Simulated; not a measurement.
Set up this calculation, as an ASE script.

* Task: single point
* Functional: LDA
* Potentials or basis: PseudoDojo LDA
* Cutoff: 1279 eV
* Density cutoff: 5116 eV
* k mesh: 12 × 12 × 12
* Occupations: cold, width 0.1 eV
* Spin: collinear spin, ferromagnetic start
* Starting moments: [3.0] μB
* Hubbard terms: Cr d U = 5 eV
* Driver: chain
* Hubbard projectors: ortho-atomic
* Double counting: fll (the default)

The structure of Cr lies in Cr.xyz:

```xyz
1
Lattice="-1.4844496776 1.4844496776 1.4844496776 1.4844496776 -1.4844496776 1.4844496776 1.4844496776 1.4844496776 -1.4844496776" Properties=species:S:1:pos:R:3 pbc="T T T"
Cr     0.0000000000      0.0000000000      0.0000000000
```

The input as run:

run.py

```python
import json

import ase.io
import numpy as np

import dft as az

atoms = ase.io.read("Cr.xyz")
atoms.set_initial_magnetic_moments([3.0])

calculation = (
    az.Crystal.from_ase(atoms)
    .calculation()
    .kpoints(12, 12, 12)
    .functional("lda")
    .pseudopotentials(kind="nc", accuracy="standard", xc_functional="lda")
    .hubbard(projectors="ortho-atomic")
    .hubbard("Cr", "d", u_eff=5.0)
    .spin("collinear")
    .occupations(method="cold", width=0.1)
    .forces()
    .stress()
    .band_table(publish=True)
)
outcome = calculation.run(threads=2, events_out="events.jsonl")

report = outcome.report
for line in open("events.jsonl"):
    event = json.loads(line)
    if event["event"] == "scf_iter":
        d = event["data"]
        print(f"SCF {d['iter']:3d}  HF = {d['harris_foulkes_ev']:.6f} eV  dr2 = {d['dr2_ev']:.2e} eV")
    elif event["event"] in ("relax_step", "md_step"):
        d = event["data"]
        print(f"{event['event']} {d['step']:3d}  E = {d['lagrangian_ev']:.6f} eV")
np.set_printoptions(precision=5, suppress=True, linewidth=110)
print("converged:", report["converged"], "after", report["n_iterations"], "iterations")
print(f"free energy {report['free_energy_ev']:.6f} eV, Fermi level {report['fermi_energy_ev']:.4f} eV")
for key in ("band_edges_ev", "magnetization_mub", "site_moments_mub", "site_moments_nc_mub", "forces_ev_ang",
                "stress_gpa"):
    if report.get(key) is not None:
        print(key, np.array(report[key]), sep="\n")
```

Potentials or basis: PseudoDojo LDA.

Run with:

```sh
$ python run.py
```

Results of the run:

* Pressure: 73.8 GPa
* Band gap on the k mesh: none (metal or under the smearing width)
* Net moment: 4.63 μB per cell
* Absolute moment: 4.63 μB per cell
* Site moments: Cr +4.01 μB

Caveat: the magnetic or orbital state may not be the lowest; the pressure on the cell as given is tens of GPa; the U is typed as a test and isn't derived for this compound.

Run time: 5.9 s on 2 threads of Arm Neoverse V1, on a shared host, peak memory 0.49 GiB.
